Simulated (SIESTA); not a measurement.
## HfTeSe under changes of volume

One of the cells (29.480 Å³/atom); the others are scaled copies at fixed shape and fractional positions:

```
Hf Te Se
1.0
     3.88401    0.00000    0.00000
    -1.94201    3.36365    0.00000
     0.00000    0.00000    6.76958
Hf Te Se
1 1 1
Cartesian
  0.0000 0.0000 6.6461
  1.9420 1.1212 1.6972
  0.0000 2.2424 5.1958
```

The cell comes from a database or a generator and needn't be the stable form of this composition.

* Program: SIESTA 5.4.2
* Functional: LDA
* Potentials or basis: PseudoDojo 0.4 standard (LDA files)
* Basis: DZP (energy shift 0.003 Ry; two zetas on semicore shells)
* Grid cutoff: 800 Ry
* Energy shift: 0.003 Ry
* k mesh: 8 × 8 × 4
* Occupations: fermi-dirac, width 0.05 eV
* Spin: no spin polarisation

| volume (Å³/atom) | energy over the lowest point (meV/atom) | pressure (GPa) | largest force (eV/Å) |
| --- | --- | --- | --- |
| 27.712 | 0.12 | 0.9 | 0.678 |
| 28.301 | 0.00 | -0.8 | 0.406 |
| 28.891 | 5.71 | -2.3 | 0.158 |
| 29.480 | 16.61 | -3.6 | 0.087 |
| 30.070 | 32.14 | -4.8 | 0.310 |
| 30.660 | ? | ? | ? |
| 31.249 | 75.26 | -6.8 | 0.709 |

Problem. What does the run at 30.660 Å³/atom give?

Solution. Energy over the lowest point 51.83 meV/atom; pressure -5.9 GPa; largest force 0.517 eV/Å.

Worked out: A Birch-Murnaghan fit of order 3 (a polynomial in V^(-2/3)) to the other rows has its minimum at 28.01 Å³/atom with B0 = V·E''(V) = 79 GPa and B' = 4.3 at fixed shape and positions, which overstates the stiffness. It gives 51.87 meV/atom at 30.660 Å³/atom, against the run's 51.83, and -dE/dV = -5.9 GPa, against -5.9.

Energies are extrapolated to zero smearing.

Caveats: short orbitals over semicore shells can move pressures by several GPa; the basis of atomic orbitals isn't converged, which shifts pressures, moduli and gaps.

Run times: 7 timed runs behind this (LDA single point; inputs of 3 atoms) needed 80 to 87 s of wall time each (median 83 s), on one thread of Arm Neoverse V1. Launch command of the longest: `siesta HfTeSe.fdf > HfTeSe.out 2>&1`. The hosts were shared with other jobs.
